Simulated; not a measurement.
Input and command of a calculation (plane waves; scalar-relativistic PAW potentials unless the input names others):

```yaml
crystal:
  lattice:
    - [3.9048118794, 0.0, 0.0]
    - [-1.9524059397, 3.3816662845, 0.0]
    - [0.0, 0.0, 6.415689503]
  atoms:
    - { symbol: Ca, position: [0.6666666667, 0.3333333333, 0.25] }
    - { symbol: Ca, position: [0.3333333333, 0.6666666667, 0.75] }
basis:
  ecutwfc: 420
kpoints:
  mp_grid: { grid: [12, 11, 9] }
hamiltonian:
  xc: pbe
scf:
  occupations: { method: gaussian, width: 0.1 }
  max_iter: 80
output:
  forces: true
  eigenvalues: true
  stress: true
```

```bash
dft run input.yaml --threads 1 --pin off --max-ram 2560MiB --backend cpu --events-out ev --progress --plain --runs-dir out
```

Abridged log:
```
Warning: crystal.symmetry: narrowed to the stabiliser of the k-point mesh — unitary ops 24 → 4; excluded 20 operations that carry a point of the 12×11×9 mesh (shift [0, 0, 0]) off the mesh (the run samples exactly the mesh kpoints.mp_grid names, as under crystal.symmetry.detect: false, and its converged state has the mesh's symmetry, not the crystal's; ε∞, the Born charges and the force constants of a linear response (`dielectric:` by the response, `phonons.method: dfpt`) are averaged over those of the crystal's operations that the state keeps within a tolerance, where `mesh_tensors`, `unavera ...
Basis set: ecut = 420 eV, 1677 PW (Γ), exchange–correlation on 54×54×90 points (8 copies of the dense FFT grid, shifted against one another)
Bands: 14, of which v1, the nominal top of the filled ones, is band 10 counted from 1 (9 counted from 0)
Symmetry: 4 space group operations
k-points: 335 of 1188
SCF iter   1: F=—  HF=-3633.718691 eV  |F-HF|=—  |Δ(HF+E_count)|=         —  Δρ=1.53e-3  dr2=4.17e-3  ethr=1.77e-3  ⟨swp⟩=7.4  Hψ=31156  notcnv=0
SCF iter   2: F=—  HF=-3633.719069 eV  |F-HF|=—  |Δ(HF+E_count)|=   3.78e-4  Δρ=1.01e-3  dr2=1.93e-3  ethr=2.09e-5  ⟨swp⟩=1.2  Hψ=7469  notcnv=0
SCF iter   3: F=—  HF=-3633.718854 eV  |F-HF|=—  |Δ(HF+E_count)|=   2.15e-4  Δρ=2.14e-4  dr2=9.08e-5  ethr=9.65e-6  ⟨swp⟩=1.0  Hψ=4705  notcnv=0
SCF iter   4: F=—  HF=-3633.718836 eV  |F-HF|=—  |Δ(HF+E_count)|=   1.85e-5  Δρ=5.26e-5  dr2=1.27e-6  ethr=4.54e-7  ⟨swp⟩=1.8  Hψ=5063  notcnv=0
SCF iter   5: F=-3633.718839 eV  HF=-3633.718839 eV  |F-HF|=1.42e-8  |Δ(HF+E_count)|=   2.78e-6  Δρ=8.62e-6  dr2=8.99e-8  ethr=6.36e-9  ⟨swp⟩=3.0  Hψ=8287  notcnv=0
SCF iter   6: F=-3633.718839 eV  HF=-3633.718839 eV  |F-HF|=2.64e-9  |Δ(HF+E_count)|=   2.69e-8  Δρ=2.58e-6  dr2=9.88e-9  ethr=4.49e-10  ⟨swp⟩=2.3  Hψ=15800  notcnv=0
the search or the solves at the SCF's close seem to have found levels that the self-consistency loop had missed (the run counts 1). By its estimate they hold under 1e-12 electrons; where the run keeps them, the occupations were computed again with them
SCF 1 converged in 6 iterations: F = -3633.718839 eV  dr2 = 9.88e-9
SCF converged after 6 iterations
Free energy (F): -3633.718839 eV
Harris-Foulkes:  -3633.718839 eV  (|F-HF|=2.64e-9)
Internal energy: -3633.707270 eV  (E = F + TS)
E sigma→0 (E₀):  -3633.713054 eV
Entropy (-TS):   -0.011569 eV (-5.784 meV/atom)
Fermi energy:    4.991791 eV
--- Forces (eV/Å), atoms counted from 1 ---
  atom   1  Ca     0.00024653    -0.00012170     0.00000000
  atom   2  Ca    -0.00024653     0.00012170     0.00000000
--- Stress (GPa, compression-positive) ---
       -0.000340       0.002825       0.000000
        0.002825      -0.069763       0.000000
        0.000000       0.000000       0.099343
  P = ⅓ Tr σ = 0.0097 GPa (0.097 kbar)
```

One setting here is unusual or wrong in general: a mesh that breaks the symmetry (kpoints.mp_grid.grid: [12, 12, 8] → [12, 11, 9]). For this cell it did little harm to the result: the run converged in 6 SCF iterations with an energy at zero smearing 0.35 meV/atom above the reference's, pressure 0.01 GPa, largest force 0.000 eV/Å, no gap on the mesh. The program drops the symmetry operations that the mesh breaks, which leaves more k-points to solve, 335 here. The stress tensor, though, breaks the crystal's symmetry by up to 0.03 GPa, which comes from the mesh. A reference run on usual settings, whose relaxation ended at this geometry, converged, and the end of its own relaxation has pressure 0.01 GPa, largest force 0.000 eV/Å, no gap on the mesh.

The run took 7.6 s on 1 thread of AMD EPYC 9R45 96-Core Processor (Zen 5) (shared host), peak memory 0.64 GiB.